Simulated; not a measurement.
# SnSe: elastic constants, part 2 of 4

Aim: for SnSe, find the equilibrium cell, tighten the relaxation for response calculations and get the elastic tensor.

DFT PBEsol, scalar-relativistic, plane waves, PAW. Earlier steps stand in the parts before.

### 3 The relaxation

The COD cell was measured well above room temperature, so it is larger than a cold one.

Contents of input.yaml:

```yaml
crystal:
  lattice:
    - [2.155, -5.8525, 0.0]
    - [2.155, 5.8525, 0.0]
    - [0.0, 0.0, 4.318]
  atoms:
    - { symbol: Sn, position: [0.88, 0.12, 0.25] }
    - { symbol: Sn, position: [0.12, 0.88, 0.75] }
    - { symbol: Se, position: [0.644, 0.356, 0.25] }
    - { symbol: Se, position: [0.356, 0.644, 0.75] }
basis:
  ecutwfc: 420
kpoints:
  mp_grid: { grid: [8, 8, 6] }
hamiltonian:
  xc: pbesol
scf:
  occupations: { method: gaussian, width: 0.02 }
output:
  forces: true
  stress: true
  eigenvalues: true
  write_density: true
  write_potential: true
  elf: true
  volumetric_format: npy
relax:
  adjacent_minimum: "off"
  f_tol: 0.005
  max_steps: 80
  cell: { stress_tol: 0.05 }
```

The run is started by

```console
$ dft run input.yaml --threads 1 --pin off --max-ram 4096MiB --backend cpu --events-out ev --progress --plain --runs-dir out
```

The program printed:

```text
Warning: RAYON_NUM_THREADS=1 ignored (pool sized by the plan → 1); use --threads N
Engine: dft, x86_64-unknown-linux-gnu
Pseudopotentials: kind: paw
Pseudopotential: Sn, paw, valence charge 14, recommended cutoff 420 eV (normal), Sn.paw
Pseudopotential: Se, paw, valence charge 16, recommended cutoff 420 eV (normal), Se.paw
Functional definition: PBEsol
  exchange = pbesol_x
  correlation = pbesol_c
Crystal: 4 atoms, lattice volume = 108.918 Å³
Basis set: ecut = 420 eV, 2131 PW (Γ), exchange–correlation on 90×90×60 points (8 copies of the dense FFT grid, shifted against one another)
Bands: 36, of which v1, the nominal top of the filled ones, is band 30 counted from 1 (29 counted from 0)
Symmetry: 8 space group operations
Space group: Cmcm (ITA 63), of the structure as read, at distance tolerance 4.8e-5 Å
k-points: 84 of 384
Non-local potential: Sn, projectors of the file, l = 0: 2, l = 1: 2, l = 2: 2, l = 3: 2
Non-local potential: Se, projectors of the file, l = 0: 2, l = 1: 2, l = 2: 3, l = 3: 1
PAW form: soft (Blöchl's): semilocal exchange-correlation on the pseudo side does not see the compensation charge
PAW frozen core: Sn, regenerated for the run's functional, and the local potential with it (the file was generated under x = pbe(κ = 0.804, μ = 0.2195149727645171), c = pbe(β = 0.06672455060314922))
PAW frozen core: Se, regenerated for the run's functional, and the local potential with it (the file was generated under x = pbe(κ = 0.804, μ = 0.2195149727645171), c = pbe(β = 0.06672455060314922))
PAW one-centre angular grid: Sn, 590 points (default); XC on 64 Gauss nodes
PAW one-centre angular grid: Se, 590 points (default); XC on 64 Gauss nodes
Initial density: superposition of atomic densities (neutral atoms: chi_scale 0, normalization atom), corrected by the library's trained network
Initial wavefunctions: pseudopotential atomic-orbital guess
Functional: x = pbesol(κ = 0.804, μ = 0.12345679012345678), c = pbesol(β = 0.046)
SCF iter   1: F=—  HF=-22749.619098 eV  |F-HF|=—  |Δ(HF+E_count)|=         —  Δρ=2.68e-3  dr2=1.17e-2  ethr=1.77e-3  ⟨swp⟩=7.4  Hψ=12648  notcnv=0
preconditioner: auto → Resta (q_TF=auto, 2.470 Å⁻¹)  ε∞=2.9  [insulator: Δε(μ)=0.250 eV  Ē_g=16.496 eV  σ=0.020 eV  W_gap=1.00  n_scr=26 (ndim 8)  ℏωp=22.5 eV  f_vac=0.002  D(μ)=0.00/eV (n_scr^D=0)  ε∞_Penn≈2.9]
SCF iter   2: F=—  HF=-22749.613549 eV  |F-HF|=—  |Δ(HF+E_count)|=   5.55e-3  Δρ=1.16e-3  dr2=1.41e-3  ethr=1.95e-5  ⟨swp⟩=2.6  Hψ=5493  notcnv=0  defer=136
SCF iter   3: F=—  HF=-22749.613320 eV  |F-HF|=—  |Δ(HF+E_count)|=   2.29e-4  Δρ=4.06e-4  dr2=1.84e-4  ethr=2.35e-6  ⟨swp⟩=2.0  Hψ=4931  notcnv=0  defer=136
SCF iter   4: F=—  HF=-22749.613344 eV  |F-HF|=—  |Δ(HF+E_count)|=   2.39e-5  Δρ=1.64e-4  dr2=2.60e-5  ethr=3.07e-7  ⟨swp⟩=2.0  Hψ=3395  notcnv=0  defer=136
SCF iter   5: F=—  HF=-22749.613360 eV  |F-HF|=—  |Δ(HF+E_count)|=   1.56e-5  Δρ=2.23e-5  dr2=5.77e-7  ethr=4.33e-8  ⟨swp⟩=2.0  Hψ=5407  notcnv=0  defer=136
SCF iter   6: F=-22749.613359 eV  HF=-22749.613359 eV  |F-HF|=3.35e-8  |Δ(HF+E_count)|=   4.19e-7  Δρ=8.58e-6  dr2=7.42e-8  ethr=1.67e-10  ⟨swp⟩=13.4  Hψ=27515  notcnv=0
SCF 1 converged in 6 iterations: F = -22749.613359 eV  dr2 = 7.42e-8
relax step   1: F+E_penalty+E_count = -22749.61335927 eV  Δ(F+E_penalty+E_count) = +0.000e0 eV  max|allowed force component| = 3.379e-1 eV/Å  Δτ_max = 0.0000 Å  P = -3.339 GPa  Ω = 108.918 Å³  (6 SCF iters, dr2 threshold 1.00e-7 eV, accepted)
Crystal: 4 atoms, lattice volume = 98.677 Å³
Basis set: ecut = 420 eV, 1909 PW (Γ), exchange–correlation on 90×90×60 points (8 copies of the dense FFT grid, shifted against one another)
Initial density: handed on by an earlier stage of this run
Initial wavefunctions: those handed on with the density
iter 1 solved again at ethr=7.50e-5 eV; its pass at ethr=3.10e-3 eV (dr2=4.50e-2 eV) is discarded
SCF iter   1: F=—  HF=-22749.684125 eV  |F-HF|=—  |Δ(HF+E_count)|=         —  Δρ=5.57e-3  dr2=4.30e-2  ethr=7.50e-5  ⟨swp⟩=2.0  Hψ=15793  notcnv=0
preconditioner: auto → Resta (q_TF=auto, 2.511 Å⁻¹)  ε∞=2.9  [insulator: Δε(μ)=0.150 eV  Ē_g=16.957 eV  σ=0.020 eV  W_gap=0.52  n_scr=26 (ndim 8)  ℏωp=23.6 eV  f_vac=0.000  D(μ)=0.32/eV (n_scr^D=0)  ε∞_Penn≈2.9]
SCF iter   2: F=—  HF=-22749.671384 eV  |F-HF|=—  |Δ(HF+E_count)|=   1.27e-2  Δρ=2.50e-3  dr2=6.00e-3  ethr=7.16e-5  ⟨swp⟩=3.0  Hψ=4426  notcnv=0
SCF iter   3: F=—  HF=-22749.669562 eV  |F-HF|=—  |Δ(HF+E_count)|=   1.82e-3  Δρ=8.29e-4  dr2=6.42e-4  ethr=1.00e-5  ⟨swp⟩=3.0  Hψ=6050  notcnv=0
SCF iter   4: F=—  HF=-22749.669470 eV  |F-HF|=—  |Δ(HF+E_count)|=   9.19e-5  Δρ=1.96e-4  dr2=5.35e-5  ethr=1.07e-6  ⟨swp⟩=2.0  Hψ=6040  notcnv=0
SCF iter   5: F=—  HF=-22749.669450 eV  |F-HF|=—  |Δ(HF+E_count)|=   2.02e-5  Δρ=7.00e-5  dr2=3.74e-6  ethr=8.92e-8  ⟨swp⟩=2.0  Hψ=5545  notcnv=0
SCF iter   6: F=—  HF=-22749.669451 eV  |F-HF|=—  |Δ(HF+E_count)|=   8.70e-7  Δρ=1.81e-5  dr2=4.05e-7  ethr=6.67e-10  ⟨swp⟩=11.4  Hψ=26639  notcnv=0
SCF iter   7: F=-22749.669451 eV  HF=-22749.669451 eV  |F-HF|=2.91e-9  |Δ(HF+E_count)|=   1.61e-7  Δρ=5.28e-6  dr2=2.56e-8  ethr=6.67e-10  ⟨swp⟩=10.0  Hψ=20081  notcnv=0
SCF 2 converged in 7 iterations: F = -22749.669451 eV  dr2 = 2.56e-8
relax step   2: F+E_penalty+E_count = -22749.66945109 eV  Δ(F+E_penalty+E_count) = -5.609e-2 eV  max|allowed force component| = 2.594e-1 eV/Å  Δτ_max = 0.0703 Å  P = +2.421 GPa  Ω = 98.677 Å³  energy of the carried Pulay correction = +1.812e-3 eV  (7 SCF iters, dr2 threshold 4.00e-7 eV, accepted)
Crystal: 4 atoms, lattice volume = 102.742 Å³
Basis set: ecut = 420 eV, 1987 PW (Γ), exchange–correlation on 90×90×60 points (8 copies of the dense FFT grid, shifted against one another)
iter 1 solved again at ethr=1.44e-5 eV; its pass at ethr=3.10e-3 eV (dr2=8.63e-3 eV) is discarded
SCF iter   1: F=—  HF=-22749.702219 eV  |F-HF|=—  |Δ(HF+E_count)|=         —  Δρ=2.25e-3  dr2=8.06e-3  ethr=1.44e-5  ⟨swp⟩=2.3  Hψ=16144  notcnv=0
preconditioner: auto → Resta (q_TF=auto, 2.494 Å⁻¹)  ε∞=2.9  [insulator: Δε(μ)=0.106 eV  Ē_g=16.721 eV  σ=0.020 eV  W_gap=1.00  n_scr=26 (ndim 8)  ℏωp=23.2 eV  f_vac=0.000  D(μ)=0.00/eV (n_scr^D=0)  ε∞_Penn≈2.9]
SCF iter   2: F=—  HF=-22749.699916 eV  |F-HF|=—  |Δ(HF+E_count)|=   2.30e-3  Δρ=9.58e-4  dr2=1.02e-3  ethr=1.34e-5  ⟨swp⟩=2.0  Hψ=4087  notcnv=0
SCF iter   3: F=—  HF=-22749.699646 eV  |F-HF|=—  |Δ(HF+E_count)|=   2.70e-4  Δρ=3.38e-4  dr2=1.21e-4  ethr=1.69e-6  ⟨swp⟩=3.0  Hψ=5930  notcnv=0
SCF iter   4: F=—  HF=-22749.699636 eV  |F-HF|=—  |Δ(HF+E_count)|=   1.03e-5  Δρ=8.91e-5  dr2=1.22e-5  ethr=2.02e-7  ⟨swp⟩=2.0  Hψ=5544  notcnv=0
SCF iter   5: F=—  HF=-22749.699632 eV  |F-HF|=—  |Δ(HF+E_count)|=   3.71e-6  Δρ=3.05e-5  dr2=7.57e-7  ethr=2.03e-8  ⟨swp⟩=2.0  Hψ=5544  notcnv=0
SCF iter   6: F=-22749.699632 eV  HF=-22749.699632 eV  |F-HF|=1.54e-8  |Δ(HF+E_count)|=   2.60e-7  Δρ=8.06e-6  dr2=8.52e-8  ethr=6.67e-10  ⟨swp⟩=10.4  Hψ=22946  notcnv=0
SCF 3 converged in 6 iterations: F = -22749.699632 eV  dr2 = 8.52e-8
relax step   3: F+E_penalty+E_count = -22749.69963219 eV  Δ(F+E_penalty+E_count) = -3.018e-2 eV  max|allowed force component| = 2.328e-3 eV/Å  Δτ_max = 0.0257 Å  P = -0.225 GPa  Ω = 102.742 Å³  energy of the carried Pulay correction = +1.072e-3 eV  (6 SCF iters, dr2 threshold 4.00e-7 eV, accepted)
Crystal: 4 atoms, lattice volume = 102.426 Å³
iter 1 solved again at ethr=9.17e-8 eV; its pass at ethr=3.10e-3 eV (dr2=5.50e-5 eV) is discarded
SCF iter   1: F=—  HF=-22749.700012 eV  |F-HF|=—  |Δ(HF+E_count)|=         —  Δρ=1.58e-4  dr2=3.49e-5  ethr=9.17e-8  ⟨swp⟩=3.0  Hψ=15199  notcnv=0
preconditioner: auto → Resta (q_TF=auto, 2.496 Å⁻¹)  ε∞=2.9  [insulator: Δε(μ)=0.057 eV  Ē_g=16.756 eV  σ=0.020 eV  W_gap=0.95  n_scr=26 (ndim 8)  ℏωp=23.2 eV  f_vac=0.000  D(μ)=0.05/eV (n_scr^D=0)  ε∞_Penn≈2.9]
SCF iter   2: F=—  HF=-22749.700002 eV  |F-HF|=—  |Δ(HF+E_count)|=   9.28e-6  Δρ=7.55e-5  dr2=5.29e-6  ethr=5.82e-8  ⟨swp⟩=2.0  Hψ=3491  notcnv=0
SCF iter   3: F=—  HF=-22749.700001 eV  |F-HF|=—  |Δ(HF+E_count)|=   1.35e-6  Δρ=2.15e-5  dr2=4.62e-7  ethr=8.81e-9  ⟨swp⟩=2.9  Hψ=5862  notcnv=0
SCF iter   4: F=-22749.700001 eV  HF=-22749.700001 eV  |F-HF|=1.84e-8  |Δ(HF+E_count)|=   7.87e-8  Δρ=4.54e-6  dr2=2.68e-8  ethr=3.97e-10  ⟨swp⟩=10.0  Hψ=23092  notcnv=0
SCF 4 converged in 4 iterations: F = -22749.700001 eV  dr2 = 2.68e-8
relax step   4: F+E_penalty+E_count = -22749.70000105 eV  Δ(F+E_penalty+E_count) = -3.689e-4 eV  max|allowed force component| = 1.410e-2 eV/Å  Δτ_max = 0.0017 Å  P = -0.092 GPa  Ω = 102.426 Å³  energy of the carried Pulay correction = +1.128e-3 eV  (4 SCF iters, dr2 threshold 2.38e-7 eV, accepted)
Crystal: 4 atoms, lattice volume = 102.246 Å³
Basis set: ecut = 420 eV, 1975 PW (Γ), exchange–correlation on 90×90×60 points (8 copies of the dense FFT grid, shifted against one another)
iter 1 solved again at ethr=2.50e-7 eV; its pass at ethr=3.10e-3 eV (dr2=1.50e-4 eV) is discarded
SCF iter   1: F=—  HF=-22749.700208 eV  |F-HF|=—  |Δ(HF+E_count)|=         —  Δρ=2.78e-4  dr2=1.47e-4  ethr=2.50e-7  ⟨swp⟩=2.3  Hψ=14527  notcnv=0
preconditioner: auto → Resta (q_TF=auto, 2.496 Å⁻¹)  ε∞=2.9  [insulator: Δε(μ)=0.056 eV  Ē_g=16.763 eV  σ=0.020 eV  W_gap=0.95  n_scr=26 (ndim 8)  ℏωp=23.2 eV  f_vac=0.000  D(μ)=0.06/eV (n_scr^D=0)  ε∞_Penn≈2.9]
SCF iter   2: F=—  HF=-22749.700172 eV  |F-HF|=—  |Δ(HF+E_count)|=   3.60e-5  Δρ=1.09e-4  dr2=1.11e-5  ethr=2.44e-7  ⟨swp⟩=2.1  Hψ=3683  notcnv=0
SCF iter   3: F=—  HF=-22749.700170 eV  |F-HF|=—  |Δ(HF+E_count)|=   2.32e-6  Δρ=3.95e-5  dr2=1.50e-6  ethr=1.85e-8  ⟨swp⟩=2.6  Hψ=4683  notcnv=0
SCF iter   4: F=—  HF=-22749.700170 eV  |F-HF|=—  |Δ(HF+E_count)|=   4.72e-8  Δρ=7.23e-6  dr2=6.94e-8  ethr=2.50e-9  ⟨swp⟩=2.3  Hψ=5460  notcnv=0
SCF iter   5: F=-22749.700170 eV  HF=-22749.700170 eV  |F-HF|=1.71e-9  |Δ(HF+E_count)|=   3.97e-8  Δρ=2.84e-6  dr2=6.53e-9  ethr=6.95e-11  ⟨swp⟩=8.2  Hψ=21033  notcnv=0
SCF 5 converged in 5 iterations: F = -22749.700170 eV  dr2 = 6.53e-9
relax step   5: F+E_penalty+E_count = -22749.70016957 eV  Δ(F+E_penalty+E_count) = -1.685e-4 eV  max|allowed force component| = 4.107e-3 eV/Å  Δτ_max = 0.0034 Å  P = -0.016 GPa  Ω = 102.246 Å³  energy of the carried Pulay correction = +1.161e-3 eV  (5 SCF iters, dr2 threshold 4.17e-8 eV, accepted)
Initial wavefunctions: pseudopotential atomic-orbital guess (no wavefunctions were taken with the density)
iter 1 solved again at ethr=1.44e-7 eV; its pass at ethr=3.10e-3 eV (dr2=8.66e-5 eV) is discarded
SCF iter   1: F=—  HF=-22749.699035 eV  |F-HF|=—  |Δ(HF+E_count)|=         —  Δρ=5.34e-5  dr2=4.23e-7  ethr=1.44e-7  ⟨swp⟩=3.1  Hψ=20023  notcnv=0
SCF iter   2: F=—  HF=-22749.699035 eV  |F-HF|=—  |Δ(HF+E_count)|=   1.45e-8  Δρ=2.76e-5  dr2=1.39e-7  ethr=7.05e-10  ⟨swp⟩=2.0  Hψ=5547  notcnv=0
SCF iter   3: F=—  HF=-22749.699036 eV  |F-HF|=—  |Δ(HF+E_count)|=   2.27e-7  Δρ=8.00e-6  dr2=1.73e-8  ethr=2.31e-10  ⟨swp⟩=2.9  Hψ=4685  notcnv=0
SCF iter   4: F=—  HF=-22749.699036 eV  |F-HF|=—  |Δ(HF+E_count)|=   1.68e-8  Δρ=9.65e-7  dr2=7.73e-10  ethr=2.89e-11  ⟨swp⟩=2.0  Hψ=5544  notcnv=0
SCF iter   5: F=-22749.699036 eV  HF=-22749.699036 eV  |F-HF|=1.46e-11  |Δ(HF+E_count)|=  3.60e-10  Δρ=2.57e-7  dr2=3.47e-11  ethr=1.00e-12  ⟨swp⟩=4.7  Hψ=16345  notcnv=0
SCF 6 converged in 5 iterations: F = -22749.699036 eV  dr2 = 3.47e-11
relax step   6: F+E_penalty+E_count = -22749.69903559 eV  Δ(F+E_penalty+E_count) = +1.134e-3 eV  max|allowed force component| = 3.800e-3 eV/Å  Δτ_max = 0.0000 Å  P = -0.017 GPa  Ω = 102.246 Å³  stress off target by 3.04e-2 GPa  SCF on the basis re-selected at this cell (its energy is not comparable with the rows above)  (5 SCF iters)
basis re-selected at this cell: Δ(F+E_penalty+E_count) = +1.134e-3 eV, ΔP = -0.001 GPa vs the last step (what re-selecting the basis moved, of the pressure what is left beyond the Pulay correction that the steps carried, after the strain that the cell walked since its last selection, with what the two solves' SCF thresholds leave and, on support functions, any second-order correction that the steps lacked; it is no measure of the basis error at this ecutwfc). This SCF's stress stands 3.04e-2 GPa from its target on what of the cell is left free (relax.cell.stress_tol is 5.00e-2 GPa) and its largest allowed force component is 3.80e-3 eV/Å (relax.f_tol is 5.00e-3 eV/Å): within both
SCF converged after 5 iterations
Free energy (F): -22749.699036 eV
Harris-Foulkes:  -22749.699036 eV  (|F-HF|=1.46e-11)
Internal energy: -22749.699024 eV  (E = F + TS)
E sigma→0 (E₀):  -22749.699030 eV
Entropy (-TS):   -0.000011 eV (-0.003 meV/atom)
Fermi energy:    9.757079 eV
--- Per-component energies (eV) ---
  E_band       = -912.441264
  E_kinetic    = 609.313580
  E_local      = -6436.823634  (includes V_loc(G=0)·N_el)
  E_nonlocal   = -1247.142537
  E_hartree    = 3409.279734
  E_xc         = -967.119322
  E_vxc        = -391.921739  (∫ρ·V_xc dr)
  E_paw        = -11860.136854  (= ΣΔE_a)
  E_vpaw       = -264.425369  (= ΣTr[D̂ρ^β])
  E_aug_tail   = -0.001209  (compensation charges beyond the density's cutoff)
  E_ewald      = -6259.655364
  E_core_change = 2.586580  (= ΣΔE_core)
  E_smearing   = -0.000011  (= −TS)
  E_closure    = -0.000000  (closes the sum)
  Σ components = -22749.699036   (vs F -22749.699036, Δ=0.00e0)
--- Forces (eV/Å), atoms counted from 1 ---
  atom   1  Sn     0.00000000     0.00209630    -0.00000000
  atom   2  Sn    -0.00000000    -0.00209630     0.00000000
  atom   3  Se     0.00000000    -0.00380001    -0.00000000
  atom   4  Se    -0.00000000     0.00380001     0.00000000
  max |Σ_I F_I| component: 1.39e-17 eV/Å
--- Stress (GPa, compression-positive) ---
       -0.006918      -0.000000       0.000000
       -0.000000      -0.013453       0.000000
        0.000000       0.000000      -0.030377
  P = ⅓ Tr σ = -0.0169 GPa (-0.169 kbar)
--- Band table (eV; the first three rows and the last of 84) ---
  k-point 0: bands = ["-37.9369", "-37.9367", "-37.9349", "-37.9349", "-37.9338", "-37.9337", "-37.9324", "-37.9322", "-37.9316", "-37.9311", "-11.8006", "-11.7943", "-11.7831", "-11.7808", "-11.7806", "-11.7760", "-11.7517", "-11.7438", "-11.7404", "-11.7094", "-4.4426", "-2.8137", "3.6042", "3.9721", "4.4533", "5.8707", "6.3582", "7.0009", "7.7657", "8.8803", "12.9181", "13.3334", "13.6964", "14.2174", "14.5282", "14.9007"]
  k-point 1: bands = ["-37.9369", "-37.9367", "-37.9349", "-37.9349", "-37.9338", "-37.9337", "-37.9324", "-37.9322", "-37.9316", "-37.9311", "-11.7938", "-11.7926", "-11.7864", "-11.7857", "-11.7842", "-11.7673", "-11.7519", "-11.7423", "-11.7394", "-11.7139", "-4.2945", "-2.8293", "2.9816", "3.7399", "4.4162", "6.3918", "6.5709", "7.1941", "8.0542", "8.6863", "12.6998", "12.7787", "13.1711", "13.7582", "13.8737", "13.8751"]
  k-point 2: bands = ["-37.9369", "-37.9368", "-37.9349", "-37.9349", "-37.9337", "-37.9337", "-37.9324", "-37.9323", "-37.9315", "-37.9312", "-11.7924", "-11.7911", "-11.7897", "-11.7888", "-11.7774", "-11.7544", "-11.7541", "-11.7397", "-11.7379", "-11.7252", "-3.8893", "-2.9709", "2.2604", "2.8884", "4.9517", "6.6068", "7.1439", "7.6431", "8.6472", "8.7462", "11.3315", "11.3729", "11.3894", "12.0422", "14.4624", "14.5694"]
  k-point 83: bands = ["-37.9368", "-37.9368", "-37.9349", "-37.9349", "-37.9337", "-37.9337", "-37.9323", "-37.9323", "-37.9314", "-37.9314", "-11.7913", "-11.7913", "-11.7898", "-11.7898", "-11.7691", "-11.7691", "-11.7413", "-11.7413", "-11.7308", "-11.7308", "-3.3025", "-3.3025", "1.5710", "1.5710", "7.5592", "7.5592", "7.9446", "7.9446", "8.4877", "8.4877", "11.1112", "11.1112", "11.6364", "11.6364", "12.1898", "12.1898"]
--- Relaxed structure (5 steps of the walk, 5 accepted, 1 SCFs on fresh bases) ---
  F+E_penalty+E_count = -22749.69903559 eV   max|allowed force component| = 3.800e-3 eV/Å   (the final SCF, on the basis selected at the relaxed cell)
  cell:  # Å, volume = 102.2464 Å³
    - [2.1058780078466386, -5.771335311337296, 1.2903789821015336e-17]
    - [2.1058780078466386, 5.771335311337296, -1.290378982101534e-17]
    - [-2.2637720789848723e-33, -9.520472353207045e-18, 4.206378077969832]
  atoms:
    - { symbol: Sn, position: [0.8766296790105095, 0.12337032098949047, 0.25] }
    - { symbol: Sn, position: [0.12337032098949047, 0.8766296790105095, 0.75] }
    - { symbol: Se, position: [0.6409443317576555, 0.3590556682423445, 0.25] }
    - { symbol: Se, position: [0.3590556682423445, 0.6409443317576555, 0.75] }
```

Run time: 77 s. Hardware: 1 thread of Intel Xeon Platinum 8488C (Sapphire Rapids), shared host; peak memory 0.7 GiB.

Step by step:

| step | energy from step 1 (eV/cell) | largest force component (eV/Å) | pressure (GPa) | volume (Å³) |
| --- | --- | --- | --- | --- |
| 1 | 0.0000 | 0.3379 | -3.34 | 108.92 |
| 2 | -0.0561 | 0.2594 | 2.42 | 98.68 |
| 3 | -0.0863 | 0.0023 | -0.23 | 102.74 |
| 4 | -0.0866 | 0.0141 | -0.09 | 102.43 |
| 5 | -0.0868 | 0.0041 | -0.02 | 102.25 |
| 6 | -0.0857 | 0.0038 | -0.02 | 102.25 |

Step 1 is the start. Step 6 repeats the geometry before it on a plane-wave basis chosen anew for that cell, so its energy need not be comparable with the rows above.

Lengths and angles in the start's conventional setting:

|  | before | after | change |
| --- | --- | --- | --- |
| a (Å) | 4.310 | 4.212 | -2.3 % |
| b (Å) | 11.705 | 11.543 | -1.4 % |
| c (Å) | 4.318 | 4.206 | -2.6 % |
| volume (Å³/atom) | 27.23 | 25.56 | -6.1 % |
| shortest distance (Å) | 2.762 | 2.720 | -1.5 % |
| space group (0.01 Å) | Cmcm | Cmcm | same |

Forces and stress were held to the start's 8 operations: a distortion of lower symmetry was not tested.

The maps below are laid out on this run's own conventional cell (a, b, c = 4.212, 11.543, 4.206 Å).

Density in a lattice plane of the grid's cell (edges 11.54 and 4.21 Å, at 0.500 of the third edge), which holds Sn and Se.

Values in e/Å³, 6 rows by 12 columns:
```
0.07 1.36 8.57 0.35 3.33 3.78 0.14 0.07 0.06 0.04 0.07 0.06
0.07 1.36 8.57 0.35 3.33 3.78 0.14 0.07 0.06 0.04 0.07 0.06
0.05 0.26 0.40 0.12 0.25 0.29 0.10 0.29 0.25 0.12 0.40 0.26
0.07 0.06 0.07 0.04 0.06 0.07 0.14 3.78 3.33 0.35 8.57 1.36
0.07 0.06 0.07 0.04 0.06 0.07 0.14 3.78 3.33 0.35 8.57 1.36
0.05 0.26 0.40 0.12 0.25 0.29 0.10 0.29 0.25 0.12 0.40 0.26
```
Columns run along the first of these edges and rows up along the second, over one cell in 12 and 6 even steps from the bottom left corner. Atoms in the plane (fractional): Sn at (0.62, 0.25), Sn at (0.38, 0.75), Se at (0.86, 0.25), Se at (0.14, 0.75).

ELF in the same plane.

Ten even steps from ' ' (0.00) to '@' (0.81):
```
..%%@@%%%%@@**----..--++==........    ::----::  
::@@@@::--@@##--..    ++**..                    
..%%@@%%%%@@**----..--++==........    ::----::  
  --%%@@%%##--::----====::====----::--##%%@@%%--
..  ::----::    ........==++--..----**@@%%%%@@%%
::                    ..**++    ..--##@@--::@@@@
..  ::----::    ........==++--..----**@@%%%%@@%%
  --%%@@%%##--::----====::====----::--##%%@@%%--
```
Columns run along the first of these edges and rows up along the second, over one cell in 24 and 8 even steps from the bottom left corner. Atoms in the plane (fractional): Sn at (0.62, 0.25), Sn at (0.38, 0.75), Se at (0.86, 0.25), Se at (0.14, 0.75).

Both are smooth fields of the valence electrons: close to the nuclei they are not physical.

Outside the cores ELF peaks at 0.82 in the shell around Se, 0.9 Å from Se; 0.50 beside Sn, off the lines to its neighbours, 1.2 Å from Sn.

### 4 Variant: chi_scale 0.3

Contents of input.yaml:

```yaml
crystal:
  lattice:
    - [2.1058780078, -5.7713353113, 0.0]
    - [2.1058780078, 5.7713353113, 0.0]
    - [0.0, 0.0, 4.206378078]
  atoms:
    - { symbol: Sn, position: [0.876629679, 0.123370321, 0.25] }
    - { symbol: Sn, position: [0.123370321, 0.876629679, 0.75] }
    - { symbol: Se, position: [0.6409443318, 0.3590556682, 0.25] }
    - { symbol: Se, position: [0.3590556682, 0.6409443318, 0.75] }
basis:
  ecutwfc: 420
kpoints:
  mp_grid: { grid: [8, 8, 6] }
hamiltonian:
  xc: pbesol
scf:
  occupations: { method: gaussian, width: 0.02 }
  initial_density: { chi_scale: 0.3 }
output:
  forces: true
  eigenvalues: true
  stress: true
```

The run is started by

```console
$ dft run input.yaml --threads 1 --pin off --max-ram 4096MiB --backend cpu --events-out ev --progress --plain --runs-dir out
```

The program printed, cut to the lines that bear on the results:

```text
Warning: RAYON_NUM_THREADS=1 ignored (pool sized by the plan → 1); use --threads N
[...]
[... 4 set-up lines as earlier in the session ...]
[...]
Crystal: 4 atoms, lattice volume = 102.246 Å³
[...]
--- Forces (eV/Å), atoms counted from 1 ---
  atom   1  Sn     0.00000000     0.00221609     0.00000000
  atom   2  Sn     0.00000000    -0.00221609     0.00000000
  atom   3  Se     0.00000000    -0.00371533     0.00000000
  atom   4  Se     0.00000000     0.00371533     0.00000000
[...]
--- Stress (GPa, compression-positive) ---
       -0.006964       0.000000       0.000000
        0.000000      -0.013456       0.000000
        0.000000       0.000000      -0.030312
  P = ⅓ Tr σ = -0.0169 GPa (-0.169 kbar)
--- Band table (eV; the first three rows and the last of 84) ---
[...]
```

It took 13 s on 1 thread of Intel Xeon Platinum 8488C (Sapphire Rapids), shared host; peak memory 0.62 GiB.

```tsv
run	ending	energy change	pressure (GPa)	gap (eV)	force (eV/Å)	cycles	time
step 3	converged	0	0.0	0.06	0.00	-	77 s
variant	converged	0.0 meV/atom	0.0	0.06	0.00	9	13 s
```

The changed start doesn't alter the result here (within 0.5 meV/atom).

[end of part 2 of 4]
